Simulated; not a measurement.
Calculated ²⁵Mg nuclear quadrupole resonance for NaYMg₁₄O₁₆

Cell: a computed structure from the Materials Project (it need not be an observed phase), taken as it stands.

Space group Pmmm (No. 47); a = 4.3457, b = 8.6339, c = 8.7242 Å.

```csv
site,Wyckoff,site symmetry,x,y,z
Na,1c,mmm,0.0000,0.0000,0.5000
Y,1a,mmm,0.0000,0.0000,0.0000
Mg3,1e,mmm,0.0000,0.5000,0.0000
Mg4,1g,mmm,0.0000,0.5000,0.5000
Mg5,2s,mm2,0.5000,0.0000,0.2677
Mg7,2t,mm2,0.5000,0.5000,0.2534
Mg9,2o,m2m,0.5000,0.2615,0.0000
Mg10,2p,m2m,0.5000,0.2478,0.5000
Mg13,4u,m..,0.0000,0.2542,0.2605
O17,2m,m2m,0.0000,0.2609,0.0000
O18,2n,m2m,0.0000,0.2661,0.5000
O21,4v,m..,0.5000,0.2492,0.2474
O25,1b,mmm,0.5000,0.0000,0.0000
O26,1d,mmm,0.5000,0.0000,0.5000
O27,1f,mmm,0.5000,0.5000,0.0000
O28,1h,mmm,0.5000,0.5000,0.5000
O29,2q,mm2,0.0000,0.0000,0.2491
O31,2r,mm2,0.0000,0.5000,0.2471
```

One atom of each set is listed.

Computed with an electronic-structure code: DFT, PBE, plane waves and PAW, scalar-relativistic, 420 eV cutoff, Γ-centred 5×3×3 k-points, Fermi–Dirac smearing 0.02 eV.

²⁵Mg: I = 5/2, Q = 199.4 mb (year-2017 value). Static lattice, zero field.

(1) At which frequencies do the ²⁵Mg NQR lines lie?

## Answers

(1) For I = 5/2 and η = 0 the lines are 3|C_Q|/20 and twice that; η pulls their ratio below 2. At large η the states mix, and weaker lines appear at sums of the main ones; lines under 5 % of the strongest are left out.

```
site  atoms  V_zz (10²¹ V/m²)  C_Q (MHz)     η  line frequencies (MHz)
 Mg3      1             -1.02      -4.91  0.48             0.901, 1.41
 Mg4      1             -2.39      -11.5  0.27              1.87, 3.41
 Mg5      2              0.28       1.34  0.92     0.338, 0.360, 0.698
 Mg7      2             0.077      0.371  0.23           0.0588, 0.110
 Mg9      2              0.29       1.42  0.41            0.249, 0.413
Mg10      2              0.64       3.08  0.65            0.638, 0.863
Mg13      4             -0.15     -0.746  0.84     0.177, 0.202, 0.380
```

The run behind this (32 atoms in its input) took 46 s of wall time on one thread of Intel Xeon Platinum 8375C (Ice Lake). Launch command: `dft run input.yaml --threads 1 --pin off --max-ram 2560MiB --backend cpu --events-out ev --progress --plain --runs-dir out`. The host was shared with other jobs. The program was a development build.
